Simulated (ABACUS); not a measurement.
Th in ABACUS: convergence with radial spacing of the orbitals

Crystal: Th.

```xyz
1
Lattice="-2.0550 2.0550 2.0550 2.0550 -2.0550 2.0550 2.0550 2.0550 -2.0550" Properties=species:S:1:pos:R:3 pbc="T T T"
Th    0.0000    0.0000    0.0000
```

This isn't the form of Th at room conditions, which is fcc.

* Program: ABACUS 3.10.1
* Task: convergence study
* Functional: PBEsol
* Potentials or basis: unnamed-code NC PBE, unnamed-code NC actinides
* Cutoff: 1361 eV
* Density cutoff: 5442 eV
* Basis: TZDP LCAO (the cutoffs set its grid)
* k mesh: 8 × 8 × 8
* Occupations: methfessel-paxton, width 0.1 eV
* Spin: no spin polarisation

These are the settings of the first run; the series varies radial spacing of the orbitals, with any setting tied to it.

Hardware: 4 MPI ranks on Intel(R) Xeon(R) 6975P-C (Granite Rapids), with other jobs on the host.

| radial spacing of the orbitals | energy less the tightest run, at zero smearing (meV/atom) | SCF cycles | CPU time (s) |
| --- | --- | --- | --- |
| 0.08 bohr | 0.00 | 7 | 28 |
| 0.04 bohr | 0.00 | 7 | 27 |
| 0.02 bohr | 0.00 | 7 | 27 |
| 0.01 bohr | 0.00 | 7 | 27 |
| 0.005 bohr | 0.00 | 7 | 28 |

Against the tightest run, the energy stays within 1 meV/atom from 0.08 bohr on. The tightest run that finished is the yardstick and may itself not be fully converged.

Caveat, for the tightest run too: the atomic orbitals were generated for these runs and aren't a published set.
